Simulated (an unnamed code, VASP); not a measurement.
## CaF2 in VASP and in the unnamed code

POSCAR

```
CaF2
1.0
   -1.1470531225      2.2941062450      2.2941062450
    2.2941062450     -1.1470531225      2.2941062450
    2.2941062450      2.2941062450     -1.1470531225
Ca F
1 2
Direct
    0.0000000000      0.0000000000      0.0000000000
    0.2500000000      0.2500000000      0.2500000000
    0.7500000000      0.7500000000      0.7500000000
```

The input INCAR.step1:

```
PREC     = Accurate       # precision mode
ENCUT    = 520            # plane-wave cutoff, eV
ISMEAR   = 0              # smearing method
SIGMA    = 0.05           # smearing width, eV
LREAL    = F              # projectors in reciprocal space
LASPH    = T              # aspherical terms in the spheres
NELM     = 100            # most SCF steps
NBANDS   = 19             # bands
GGA      = PE             # functional
ALGO     = Normal         # electronic algorithm
EDIFF    = 1E-4           # SCF threshold, eV
LWAVE    = T              # write WAVECAR
LCHARG   = F              # write CHGCAR
```

INCAR.step2

```
PREC     = Accurate       # precision mode
ENCUT    = 520            # plane-wave cutoff, eV
EDIFF    = 1E-6           # SCF threshold, eV
ISMEAR   = 0              # smearing method
SIGMA    = 0.05           # smearing width, eV
LREAL    = F              # projectors in reciprocal space
LASPH    = T              # aspherical terms in the spheres
NELM     = 100            # most SCF steps
ALGO     = Normal         # electronic algorithm
ISIF     = 2              # what is computed and relaxed
LWAVE    = F              # write WAVECAR
LCHARG   = T              # write CHGCAR
METAGGA  = R2SCAN         # meta-GGA
LMIXTAU  = T            
LELF     = T              # ELF
LVHAR    = T            
NBANDS   = 19             # bands
ISTART   = 1
```

KPOINTS

```
Automatic mesh
0
Gamma
  8 8 8
```

Input for the unnamed code:

```yaml
crystal:
  lattice:
    - [-1.1470531225, 2.294106245, 2.294106245]
    - [2.294106245, -1.1470531225, 2.294106245]
    - [2.294106245, 2.294106245, -1.1470531225]
  atoms:
    - { symbol: Ca, position: [0.0, 0.0, 0.0] }
    - { symbol: F, position: [0.25, 0.25, 0.25] }
    - { symbol: F, position: [0.75, 0.75, 0.75] }
basis:
  ecutwfc: 500
kpoints:
  mp_grid: { grid: [8, 8, 8] }
hamiltonian:
  xc: r2scan
scf:
  occupations: { method: gaussian, width: 0.05 }
output:
  forces: true
  stress: true
  eigenvalues: true
```

Alike in both runs: task single point; functional r2SCAN; k mesh 8 × 8 × 8; occupations gaussian, width 0.05 eV; no spin polarisation.

|  | VASP | unnamed code |
| --- | --- | --- |
| version | VASP 6.6.1 | unnamed code |
| potentials or method | VASP PAW PBE potentials, release 64 (Ca_sv, F) | scalar-relativistic, plane waves, PAW |
| plane-wave cutoff (eV) | 520 | 500 |
| valence electrons in the cell | 24 | 24 |

|  | VASP | unnamed code | unnamed code less VASP |
| --- | --- | --- | --- |
| gap on the k mesh at the Fermi level (eV) | 2.51 | 2.60 | +0.087 |
| least direct gap on the mesh (eV) | 2.51 | 2.60 | +0.087 |
| rms of the force components (eV/Å) | 16.347 | 15.090 | -1.2576 |

Atom by atom the forces differ by 1.258 eV/Å (rms over components).

Caveats: the PAW data sets were made with another functional, which shifts forces and pressure a little (VASP). r2SCAN opens gaps a little over a GGA but as a rule still falls short of measured ones. A k mesh can miss the band edges.
